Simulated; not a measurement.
**What is wrong with this input? (Ti₃AlC)**

Intended: Ti₃AlC, PBE, plane waves and PAW. The input:

```yaml
crystal:
  lattice:
    - [2.2066349265, 0.0, 0.0]
    - [0.0, 2.2066349265, 0.0]
    - [0.0, 0.0, 2.2066349265]
  atoms:
    - { symbol: Ti, position: [0.5, 0.5, 0.0] }
    - { symbol: Ti, position: [0.5, 0.0, 0.5] }
    - { symbol: Ti, position: [0.0, 0.5, 0.5] }
    - { symbol: Al, position: [0.0, 0.0, 0.0] }
    - { symbol: C, position: [0.5, 0.5, 0.5] }
basis:
  ecutwfc: 420
kpoints:
  mp_grid: { grid: [8, 8, 8] }
hamiltonian:
  xc: pbe
scf:
  occupations: { method: gaussian, width: 0.1 }
  max_iter: 56
output:
  forces: true
  stress: true
  eigenvalues: true
```

Command:

```bash
dft run input.yaml --threads 1 --pin off --max-ram 2560MiB --backend cpu --events-out ev --progress --plain --runs-dir out
```

The program printed (HF is the Harris–Foulkes energy, dr2 the density residual in eV):

```text
Pseudopotential: Ti, paw, valence charge 12, recommended cutoff 420 eV (normal)
Pseudopotential: Al, paw, valence charge 3, recommended cutoff 420 eV (normal)
Pseudopotential: C, paw, valence charge 4, recommended cutoff 420 eV (normal)
Crystal: 5 atoms, lattice volume = 10.745 Å³
Basis set: ecut = 420 eV, 203 PW (Γ), exchange–correlation on 30×30×30 points (8 copies of the dense FFT grid, shifted against one another)
Bands: 27, of which v1, the nominal top of the filled ones, is band 22 counted from 1 (21 counted from 0)
Symmetry: 48 space group operations
Space group: Pm-3m (ITA 221), of the structure as read, at distance tolerance 2.2e-5 Å
k-points: 35 of 512
Initial density: superposition of atomic densities, corrected by the library's trained network
SCF iter   1: HF=-8085.972084 eV  Δρ=2.23e0  dr2=3.24e2
SCF iter   2: HF=-7980.392782 eV  Δρ=5.36e-1  dr2=1.32e1
SCF iter   3: HF=-7980.110354 eV  Δρ=2.61e-1  dr2=2.29e0
SCF iter   4: HF=-7980.460573 eV  Δρ=7.35e-2  dr2=2.95e-1
   ...
SCF iter   7: HF=-7980.406612 eV  Δρ=3.57e-4  dr2=9.63e-6
SCF iter   8: HF=-7980.406513 eV  Δρ=7.40e-5  dr2=3.34e-7
SCF iter   9: F=-7980.406513 eV  HF=-7980.406513 eV  Δρ=7.51e-6  dr2=3.58e-9
Error: refused after 9 iterations: one_centre_occupation = 2.10e0 (threshold 2.00e0); read on the Al atom at site 3 (counted from 0), in its partial waves of l = 2. The loop had accepted its state. The figure is how many electrons the atom's PAW partial-wave expansion lays in one spin orbital inside its sphere …
```

Task: Why did this happen?

Result: The fault is lattice vectors converted from bohr twice. Every length is 0.529 of its true value, so the cell is crushed to 15 % of its volume. The cure is the vectors in angstrom.

Mended input, as a difference (which also takes the iteration limit of the reference run):

```diff
 crystal:
   lattice:
-    - [2.2066349265, 0.0, 0.0]
-    - [0.0, 2.2066349265, 0.0]
-    - [0.0, 0.0, 2.2066349265]
+    - [4.16993733, 0.0, 0.0]
+    - [0.0, 4.16993733, 0.0]
+    - [0.0, 0.0, 4.16993733]
 scf:
-  max_iter: 56
```

Result of the mended run: a pressure of 1.00 GPa, no gap.

The mended run took 9.3 s on 1 thread of Intel(R) Xeon(R) Processor @ 2.50GHz (Skylake/Cascade Lake), with other jobs on the host, peak memory 0.39 GiB.